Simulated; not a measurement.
Crystal: CdF2.

```
Cd F
1.0
     0.00000    2.69400    2.69400
     2.69400    0.00000    2.69400
     2.69400    2.69400    0.00000
Cd F
1 2
Cartesian
  0.0000 0.0000 0.0000
  4.0410 4.0410 4.0410
  1.3470 1.3470 1.3470
```

Base run:

| Property | Result |
| --- | --- |
| Program | unnamed code |
| Functional | PBE |
| Potentials or basis | all-electron LAPW, scalar-relativistic |
| Cutoff | 293 eV (chosen from the basis error) |
| Basis error allowed | 0.002 eV/atom |
| k mesh | 9 × 9 × 9 |
| Occupations | fermi-dirac, width 0.05 eV |
| Spin | no spin polarisation |

Its results: band gap on the k mesh 3.12 eV, indirect (least direct gap 3.60 eV); pressure 5.4 GPa.

Problem. After a change of settings the same cell gave: band gap on the k mesh 2.82 eV, indirect (least direct gap 3.27 eV); pressure -5.7 GPa. Which change was it?
A. functional from PBE to LDA
B. functional from PBE to PBEsol
C. functional from PBE to r2SCAN

Solution. A.

LDA binds more tightly than PBE, so the same cell stands under less pressure.

Wall times with 3 atoms in the input: LDA band structure, 8.1 s; PBEsol band structure, 8.6 s; r2SCAN band structure, 9.6 s; PBE band structure, 9.7 s. They ran on 2 threads of Arm Neoverse V2. This isn't a like-for-like benchmark. The hosts were shared, so the times are rough. The program was a development build.
